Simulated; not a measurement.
**LiPd: a single-point run**

Aim: a sound single-point run of LiPd. The structure is shown as the input types it.

Method: DFT, LDA, all-electron LAPW, scalar-relativistic.

1 further run of the same task is left out (set aside as unsound or not needed).

## Step 1: The starting structure

The structure is hexagonal, space group P-6m2 (No. 187). The conventional cell has a = 2.730 Å, b = 2.730 Å, c = 4.093 Å, α = 90.00°, β = 90.00°, γ = 120.00°. Li (site symmetry -6m2) has 6 Pd at 2.58 Å and 6 Li at 2.73 Å as nearest neighbours. Pd (site symmetry -6m2) is surrounded by 6 Li at 2.58 Å and 6 Pd at 2.73 Å.

As a file:

```xyz
2
Lattice="2.7296 0.0000 0.0000 -1.3648 2.3639 0.0000 0.0000 0.0000 4.0929" Properties=species:S:1:pos:R:3 pbc="T T T"
Li    1.3648    0.7880    0.0000
Pd    0.0000    0.0000    2.0465
```

## Step 2: Running it

The input, input.yaml:

```yaml
crystal:
  lattice:
    - [2.7296025447, 0.0, 0.0]
    - [-1.3648012723, 2.363905146, 0.0]
    - [0.0, 0.0, 4.0929255586]
  atoms:
    - { symbol: Li, position: [0.6666666667, 0.3333333333, 0.0] }
    - { symbol: Pd, position: [0.0, 0.0, 0.5] }
kpoints:
  mp_grid: { grid: [14, 14, 8] }
scf:
  occupations: { method: methfessel_paxton, width: 5.0 }
  max_iter: 75
hamiltonian:
  xc: lda
  pseudopotentials: { kind: all_electron, lapw: { basis_error: 0.00025 } }
output:
  forces: true
  stress: true
  eigenvalues: true
```

On the command line:

```bash
$ dft run input.yaml --threads 1 --pin off --max-ram 2048MiB --backend cpu --events-out ev --progress --plain --runs-dir out
```

**Question.** How will this run end, and is anything wrong with its input?

The program finished normally. That alone doesn't make the input a sound one.

Look at the input: scf.occupations.method is methfessel_paxton; scf.occupations.width is 5.0. Occupations are smeared over electronvolts, wider than many features of the bands.

Run again and compare: set scf.occupations.method to fermi_dirac and scf.occupations.width to 0.05.

Time and hardware: of two timed runs behind this (inputs of 2 atoms), the shorter took 37 s of wall time and the longer 59 s, on one thread of Arm Neoverse V2. The hosts were shared, and the program was a development build.
